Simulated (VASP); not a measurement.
# HBr (Cmc2_1) in VASP: a series of runs, part 2 of 2

VASP 6.6.1.

### 3 Relaxation of cell and atoms, PBE+D3(BJ)

This run uses another cell than the first one, of 23.99 Å³/atom, 1.067 times its volume.

INCAR

```
PREC     = Accurate       # precision mode
ENCUT    = 600            # plane-wave cutoff, eV
EDIFF    = 1E-7           # SCF threshold, eV
ISMEAR   = 0              # smearing method
SIGMA    = 0.02           # smearing width, eV
LREAL    = False          # projectors in reciprocal space
LASPH    = True           # aspherical terms in the spheres
NELM     = 100            # most SCF steps
ALGO     = Normal         # electronic algorithm
ISIF     = 3              # what is computed and relaxed
LWAVE    = False          # write WAVECAR
LCHARG   = False          # write CHGCAR
GGA      = PE             # functional
IVDW     = 12             # dispersion correction
IBRION   = 2              # ionic algorithm
NSW      = 70             # ionic steps
EDIFFG   = -0.02          # ionic threshold
```

KPOINTS

```
Automatic mesh
0
Gamma
  6 6 4
```

POSCAR

```
HBr
1.0
    3.2539240000     -2.7044310000      0.0000000000
    3.2539240000      2.7044310000      0.0000000000
    0.0000000000      0.0000000000      5.4523060000
H Br
2 2
Direct
    0.9440700000      0.0559300000      0.6817120000
    0.0559300000      0.9440700000      0.1817120000
    0.7513660000      0.2486340000      0.4972880000
    0.2486340000      0.7513660000      0.9972880000
```

Potentials or basis: VASP PAW PBE potentials, release 64 (H, Br).

The run is started by

```bash
$ cat potpaw_PBE.64/H/POTCAR potpaw_PBE.64/Br/POTCAR > POTCAR
$ mpirun -np 1 vasp_std > vasp.out
```

OUTCAR:

```text
PREC = Accurate
   ENCUT = 600
   EDIFF = 1E-7
   ISMEAR = 0
   LREAL = False
   LASPH = True
   NELM = 100
   ISIF = 3
   GGA = PE
   IVDW = 12
   IBRION = 2
   NSW = 70
   EDIFFG = -0.02
 IVDW          = 12

 ion  position               nearest neighbor table
   1  0.944  0.056  0.682-   3 1.45
   2  0.056  0.944  0.182-   4 1.45
   3  0.751  0.249  0.497-   1 1.45
   4  0.249  0.751  0.997-   2 1.45

  LATTYP: Found a base centered orthorhombic cell.
 ALAT       =     5.4088620000
 B/A-ratio  =     1.2031824809
 C/A-ratio  =     1.0080320038

  Lattice vectors:

 A1 = (  -3.2539240000,  -2.7044310000,   0.0000000000)
 A2 = (   3.2539240000,  -2.7044310000,   0.0000000000)
 A3 = (   0.0000000000,   0.0000000000,   5.4523060000)

Analysis of symmetry for initial positions (statically):
=====================================================================
 Subroutine PRICEL returns:
 Original cell was already a primitive cell.

 Routine SETGRP: Setting up the symmetry group for a
 base centered orthorhombic supercell.

 Subroutine GETGRP returns: Found  4 space group operations
 (whereof  2 operations were pure point group operations)
 out of a pool of  8 trial point group operations.

The static configuration has the point symmetry C_1h.
 The point group associated with its full space group is C_2v.

Analysis of symmetry for dynamics (positions and initial velocities):
=====================================================================
 Subroutine PRICEL returns:
 Original cell was already a primitive cell.

 Routine SETGRP: Setting up the symmetry group for a
 base centered orthorhombic supercell.

 Subroutine GETGRP returns: Found  4 space group operations
 (whereof  2 operations were pure point group operations)
 out of a pool of  8 trial point group operations.

The dynamic configuration has the point symmetry C_1h.
 The point group associated with its full space group is C_2v.

 Subroutine INISYM returns: Found  4 space group operations
 (whereof  2 operations are pure point group operations),
 and found     1 'primitive' translations

----------------------------------------------------------------------------------------

                                     Primitive cell

[... 114 lines left out ...]
     AMIX_MAG =   1.60;   BMIX_MAG =  1.00
  volume/ion in A,a.u.               =      23.99       161.89
  Fermi-wavevector in a.u.,A,eV,Ry     =   0.901053  1.702743 11.046522  0.811896
  Thomas-Fermi vector in A             =   2.024086
   LORBIT       =      0    0 simple, 1 ext, 2 COOP (PROOUT), +10 PAW based schemes
   GGA     = PE    functional components
   LHFCALC =     F    Hartree Fock is set to
   AEXX    =    0.0000 exact exchange contribution
   IVDW    =    12    specifies the selected vdW correction
   LEPSILON=     F    determine dielectric tensor
   LRPA    =     F    only Hartree local field effects (RPA)
 conjugate gradient relaxation of ions
 non-spin polarized calculation
 Gauss-broadening in eV      SIGMA  =   0.02
  energy-cutoff  :      600.00
  volume of cell :       95.96
 maximum number of plane-waves:      3222
 NGX is ok and might be reduce to    36
   NGX = 17   NGY = 17   NGZ = 21

--------------------------------------- Ionic step        1  -------------------------------------------

 number of electron      16.0000001 magnetization

 Free energy of the ion-electron system (eV)
  ---------------------------------------------------
  ext. energy  EPLUGINS =         0.00000000
  ---------------------------------------------------
  free energy    TOTEN  =       -11.03452767 eV

  energy without entropy =      -11.03452767  energy(sigma->0) =      -11.03452767

------------------------ aborting loop because EDIFF is reached ----------------------------------------

 Edisp (eV)   -0.40910

 E8    (eV) :    -0.1473
[... 327 lines left out ...]
--------------------------------------- Ionic step        9  -------------------------------------------

 number of electron      15.9999999 magnetization

 Free energy of the ion-electron system (eV)
  ---------------------------------------------------
  ext. energy  EPLUGINS =         0.00000000
  ---------------------------------------------------
  free energy    TOTEN  =       -11.01400082 eV

  energy without entropy =      -11.01400082  energy(sigma->0) =      -11.01400082

 E-fermi :  -1.6809     XC(G=0):  -7.2764

 val. band max:       -1.8257030950   @ k =   0.0000   0.0000   0.0000
 cond. band min:       2.8961751447   @ k =   0.0000   0.0000   0.0000
 fundamental gap:      4.7218782397
 Fermi energy:        -1.6809312935

 k-point     1 :       0.0000    0.0000    0.0000
  band No.  band energies     occupation
      1     -16.0107      2.00000
      2     -15.2215      2.00000
      3      -6.6218      2.00000
      4      -5.7779      2.00000
      5      -2.3229      2.00000
      6      -2.2402      2.00000
      7      -2.1987      2.00000
      8      -1.8257      2.00000
      9       2.8962      0.00000
     10       3.8134      0.00000
     11       4.9762      0.00000
     12       6.3217      0.00000
[... 331 lines left out ...]
 k-point    24 :       0.5000    0.3333    0.2500
  band No.  band energies     occupation
      1     -15.6684      2.00000
      2     -15.3237      2.00000
      3      -6.3653      2.00000
      4      -6.1044      2.00000
      5      -3.4832      2.00000
      6      -2.9363      2.00000
      7      -2.6145      2.00000
      8      -2.4064      2.00000
      9       3.5023      0.00000
     10       4.6693      0.00000
     11       5.9327      0.00000
     12       6.9505      0.00000

 [... further k-points ...]

------------------------ aborting loop because EDIFF is reached ----------------------------------------

 Edisp (eV)   -0.44370

 E8    (eV) :    -0.1608
[... 27 lines left out ...]
  FREE ENERGIE OF THE ION-ELECTRON SYSTEM (eV)
  ---------------------------------------------------
  free  energy   TOTEN  =       -11.4576999147 eV

  energy  without entropy=      -11.4576999147  energy(sigma->0) =      -11.45769991

 reached required accuracy - stopping structural energy minimisation
```

OSZICAR:

```text
N       E                     dE             d eps       ncg     rms          rms(c)
DAV:   1     0.949615763224E+02    0.94962E+02   -0.67184E+03   936   0.119E+03
[... 81 lines left out ...]
       N       E                     dE             d eps       ncg     rms          rms(c)
DAV:   1    -0.110147167346E+02   -0.64570E-02   -0.29771E-01   936   0.387E+00    0.520E-01
DAV:   2    -0.110144429145E+02    0.27382E-03   -0.11955E-02  1096   0.917E-01    0.109E-01
DAV:   3    -0.110140647315E+02    0.37818E-03   -0.63149E-04  1076   0.167E-01    0.623E-02
DAV:   4    -0.110140012510E+02    0.63481E-04   -0.19243E-04  1076   0.925E-02    0.337E-02
DAV:   5    -0.110140005742E+02    0.67680E-06   -0.91342E-06  1060   0.251E-02    0.428E-03
DAV:   6    -0.110140007318E+02   -0.15762E-06   -0.33573E-07  1084   0.478E-03    0.132E-03
DAV:   7    -0.110140008241E+02   -0.92330E-07   -0.46859E-08   612   0.182E-03
   9 F= -.11457700E+02 E0= -.11457700E+02  d E =-.163833E-03
```

Run time: 2.4 min. Hardware: 1 thread of Intel Xeon 6975P-C (Granite Rapids), shared host; peak memory 0.28 GiB.

Results:

```
Free energy                            : -11.4577 eV
Relaxed volume                         : 22.43 Å³/atom
Relaxed cell                           : a = 4.142 Å, b = 4.142 Å, c = 5.328 Å, α = 90.00°, β = 90.00°, γ = 78.93°
Space group after relaxing (to 0.05 Å) : Cmc2_1 (No. 36)
Energy gained by relaxing              : 3.5 meV/atom
Ionic steps                            : 9
Pressure after relaxing                : 0.0 GPa
Band gap on the k mesh                 : 4.72 eV, direct
Dispersion energy per atom             : -0.111 eV
```

Step by step:
```csv
step,energy change (eV),largest force (eV/Å),pressure (GPa),volume (Å³)
1,0.0000,0.2950,0.16,95.96
2,0.0017,0.3298,-0.94,96.29
3,-0.0038,0.0464,-0.35,96.11
4,-0.0055,0.0430,-0.32,95.50
5,-0.0098,0.0355,-0.21,93.70
6,-0.0139,0.0491,0.08,90.15
7,-0.0139,0.0540,0.11,89.79
8,-0.0105,0.2488,-0.47,89.37
9,-0.0141,0.0020,0.01,89.71
```

Final structure:
```yaml
crystal:
  lattice:
    - [3.19755, -2.63276, 0.00000]
    - [3.19755, 2.63276, 0.00000]
    - [0.00000, 0.00000, 5.32839]
  atoms:
    - { symbol: H, position: [0.94858, 0.05142, 0.68763] }
    - { symbol: H, position: [0.05142, 0.94858, 0.18763] }
    - { symbol: Br, position: [0.75153, 0.24847, 0.49137] }
    - { symbol: Br, position: [0.24847, 0.75153, 0.99137] }
```

Levels at points of the mesh, in eV from the valence-band top:
| k point | band 6 | band 7 | band 8 | band 9 | band 10 | band 11 |
| --- | --- | --- | --- | --- | --- | --- |
| (0.00, 0.00, 0.00) | -0.41 | -0.37 | 0.00 | 4.72 | 5.64 | 6.80 |
| (0.50, 0.00, 0.00) | -1.21 | -0.53 | -0.46 | 6.59 | 7.05 | 8.77 |
| (0.50, 0.50, 0.00) | -0.83 | -0.68 | -0.46 | 5.02 | 5.24 | 6.81 |
| (0.00, 0.00, 0.50) | -0.99 | -0.20 | -0.20 | 6.92 | 6.92 | 7.89 |
| (0.50, 0.00, 0.50) | -0.88 | -0.28 | -0.28 | 5.55 | 5.55 | 8.21 |
| (0.50, 0.50, 0.50) | -1.30 | -1.18 | -1.18 | 6.58 | 6.58 | 8.83 |

A k mesh can miss the band edges. Expect the measured gap to be larger: semilocal functionals such as PBE lack the derivative discontinuity.
